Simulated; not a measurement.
## Strain and field gradients in Ta₂O₅

Cell: a structure deposited in the COD, ions relaxed with PBE at fixed cell.

```xyz
14
Lattice="3.6770 0.0000 0.0000 0.0000 6.2170 0.0000 0.0000 0.0000 7.7940" Properties=species:S:1:pos:R:3 pbc="T T T"
Ta    1.8385    3.1085    3.8970
Ta    1.8385    3.1085    0.0000
Ta    0.0000    0.0000    3.8970
Ta    0.0000    0.0000    0.0000
O     3.6718    4.2150    3.8970
O     0.0052    2.0020    3.8970
O     0.0052    4.2150    0.0000
O     3.6718    2.0020    0.0000
O     1.8385    3.1085    5.8455
O     1.8385    3.1085    1.9485
O     1.8385    0.0000    3.8970
O     1.8385    0.0000    0.0000
O     0.0000    0.0000    5.8455
O     0.0000    0.0000    1.9485
```

Atoms are numbered from 1 in the order listed; like atoms form one site, named after its first atom.

All values are calculated (DFT, PBE, plane waves and PAW, scalar-relativistic, 420 eV cutoff, Γ-centred 7×4×3 k-points, Fermi–Dirac smearing 0.02 eV), not measured.

The cell is stretched along z (the third Cartesian axis of the run's cell), x and y held, and the ions relax again each time.

4 of the 6 sets of like atoms are followed.

| strain along z (%) | Ta1: V along z (10²¹ V/m²) | Ta3: V along z (10²¹ V/m²) | O9: V along z (10²¹ V/m²) | O13: V along z (10²¹ V/m²) |
| --- | --- | --- | --- | --- |
| -3 | -82.32 | -20.94 | -1.28 | -0.73 |
| -2 | -75.54 | -13.93 | -0.73 | -0.16 |
| -1 | -69.15 | -7.25 | -0.20 | 0.39 |
| 0 | -63.07 | -0.99 | 0.32 | 0.92 |
| +1 | -57.31 | 4.94 | 0.82 | 1.43 |
| +2 | -51.94 | 10.62 | 1.31 | 1.93 |
| +3 | ? | ? | ? | ? |

(1) Estimate the row at +3 % from the others.

Results:

(1) Ta1: -46.86; Ta3: 15.95; O9: 1.77; O13: 2.41. Worked for Ta1: a straight line through the other 6 rows has a slope of 6.076 × 10²¹ V/m² per per cent of strain and gives -45.29 at +3 %, against -46.86 from the run; over all rows the step per per cent runs from 6.78 at the compressed end to 5.09 at the stretched end, so the response isn't a straight line. Worked for Ta3: a straight line through the other 6 rows has a slope of 6.305 × 10²¹ V/m² per per cent of strain and gives 17.47 at +3 %, against 15.95 from the run; over all rows the step per per cent runs from 7.01 at the compressed end to 5.34 at the stretched end, so the response isn't a straight line.

At this cell the PBE pressure is 8 GPa (principal stresses up to 16 GPa in size), so it isn't the equilibrium cell of PBE. The entry's cell may itself be off. This high-symmetry form of Ta2O5 is unstable when cold, to bending of the straight metal–oxygen–metal chains of this idealised model. The symmetry of the cell holds that distortion back, wholly or in part, and it would change the field gradients, the more the larger the distortion. Without spin–orbit coupling the gradients at and beside Ta can be off by some per cent, at some sites by more. With these PAW files V_zz is typically within 2 to 3 % of all-electron values, but misses above 10 % occur on Ta. With a gap of 0.4 eV on this mesh, the gradients can still move by some per cent as the k-mesh gets denser.

Timing: 7 timed runs behind this (inputs of 14 atoms) needed 11 to 17 s of wall time each (median 11 s), on 4 threads of Arm Neoverse V1. Launch command: `dft run input.yaml --threads 4 --pin off --max-ram 8192MiB --backend cpu --events-out ev --progress --plain --runs-dir out`. The hosts were shared, so the times are rough. The program was a development build.
